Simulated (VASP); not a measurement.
# C: band gap

C, Fd-3m (no. 227), 2 atoms in the cell. MBJ (alpha 0.488, beta 0.5, e 1); PAW potentials C (PBE set).

## Input

INCAR.step1:
```
PREC = Accurate
ENCUT = 1200
EDIFF = 1E-5
ISMEAR = 0
SIGMA = 0.02
LREAL = F
LASPH = T
GGA_COMPAT = F
ALGO = Normal
NELM = 150
ISIF = 2
LWAVE = T
LCHARG = F
GGA = PE
NBANDS = 11
KPAR = 4
```

INCAR.step2:
```
PREC = Accurate
ENCUT = 1200
EDIFF = 1E-7
ISMEAR = 0
SIGMA = 0.02
LREAL = F
LASPH = T
GGA_COMPAT = F
ALGO = Normal
NELM = 300
ISIF = 0
LWAVE = F
LCHARG = F
ISTART = 1
METAGGA = MBJ
CMBJA = 0.488
CMBJB = 0.5
CMBJE = 1.0
NBANDS = 11
LMIXTAU = T
KPAR = 4
```

KPOINTS:
```
Automatic mesh
0
Gamma
  14 14 14
  0 0 0
```

KPOINTS_OPT:
```
path GXWKGLUWLK,UX
4
line-mode
reciprocal
 0.0000000000  0.0000000000  0.0000000000  G
 0.5000000000  0.0000000000  0.5000000000  X

 0.5000000000  0.0000000000  0.5000000000  X
 0.5000000000  0.2500000000  0.7500000000  W

 0.5000000000  0.2500000000  0.7500000000  W
 0.3750000000  0.3750000000  0.7500000000  K

 0.3750000000  0.3750000000  0.7500000000  K
 0.0000000000  0.0000000000  0.0000000000  G

 0.0000000000  0.0000000000  0.0000000000  G
 0.5000000000  0.5000000000  0.5000000000  L

 0.5000000000  0.5000000000  0.5000000000  L
 0.6250000000  0.2500000000  0.6250000000  U

 0.6250000000  0.2500000000  0.6250000000  U
 0.5000000000  0.2500000000  0.7500000000  W

 0.5000000000  0.2500000000  0.7500000000  W
 0.5000000000  0.5000000000  0.5000000000  L

 0.5000000000  0.5000000000  0.5000000000  L
 0.3750000000  0.3750000000  0.7500000000  K

 0.6250000000  0.2500000000  0.6250000000  U
 0.5000000000  0.0000000000  0.5000000000  X
```

POSCAR:
```
C
1.0
    0.0000000000      1.7833700000      1.7833700000
    1.7833700000      0.0000000000      1.7833700000
    1.7833700000      1.7833700000      0.0000000000
C
2
Direct
    0.7500000000      0.7500000000      0.7500000000
    0.5000000000      0.5000000000      0.5000000000
```

Commands (each step's output is kept before the next begins):
```
cat potpaw_PBE.64/C/POTCAR > POTCAR
cp INCAR.step1 INCAR
mpirun -np 4 vasp_std > vasp.out
cp INCAR.step2 INCAR
mpirun -np 4 vasp_std > vasp.out
```

## Result

- Gap, path and mesh (eV): 4.97
- Direct gap, path and mesh (eV): 6.64
- Gap on the mesh (eV): 4.97
- c of the potential (pure number): 1.281

VASP 6.6.1 took 85 s on 4 cores (Intel Xeon Platinum 8259CL @ 2.50GHz (Skylake/Cascade Lake)), a shared host.
